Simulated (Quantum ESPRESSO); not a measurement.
Crystal: SnS2.

```
CELL_PARAMETERS angstrom
3.67585 0.00000 0.00000
-1.83792 3.18338 0.00000
0.00000 0.00000 12.33895
ATOMIC_POSITIONS crystal
Sn 0.66667 0.33333 0.12501
Sn 0.33333 0.66667 0.62501
S 0.00000 0.00000 0.50659
S 0.00000 0.00000 0.00659
S 0.33333 0.66667 0.24340
S 0.66667 0.33333 0.74340
```

Measurements of this composition are mostly on another form, of space group No. 164.

Base run:

| Item | Value |
| --- | --- |
| Program | Quantum ESPRESSO 7.5 |
| Functional | PBEsol |
| Potentials or basis | GBRV 1.5 PBEsol |
| Cutoff | 925 eV |
| Density cutoff | 7401 eV |
| k mesh | 8 × 8 × 3 |
| Occupations | fermi-dirac, width 0.05 eV |
| Spin | no spin polarisation |

Its results: band gap on the k mesh 1.32 eV, indirect (least direct gap 1.54 eV); pressure -0.7 GPa; largest force 0.048 eV/Å.

The run is repeated on the same cell with these changes: functional from PBEsol to LDA; potentials or basis from GBRV 1.5 PBEsol to GBRV 1.5 LDA. What comes out?

Band gap on the k mesh 1.21 eV, indirect (least direct gap 1.43 eV); pressure -2.3 GPa; largest force 0.053 eV/Å.

Caveats: spin-orbit coupling is left out, which moves the levels of the heavy elements; an odd mesh through Γ misses points on the zone boundary, where band edges often lie (some runs); this functional lacks dispersion, which binds the layers, so the pressure and a relaxed spacing across them are unreliable (some runs); some levels on the path didn't converge (some runs).

Wall time of the runs with 6 atoms in the input: PBEsol single point, 4.7 min; LDA band structure, 15 min. They ran on 2 MPI ranks of AMD EPYC 7571. Each time covers all that its run computed. The hosts were shared with other jobs, which can slow a run.
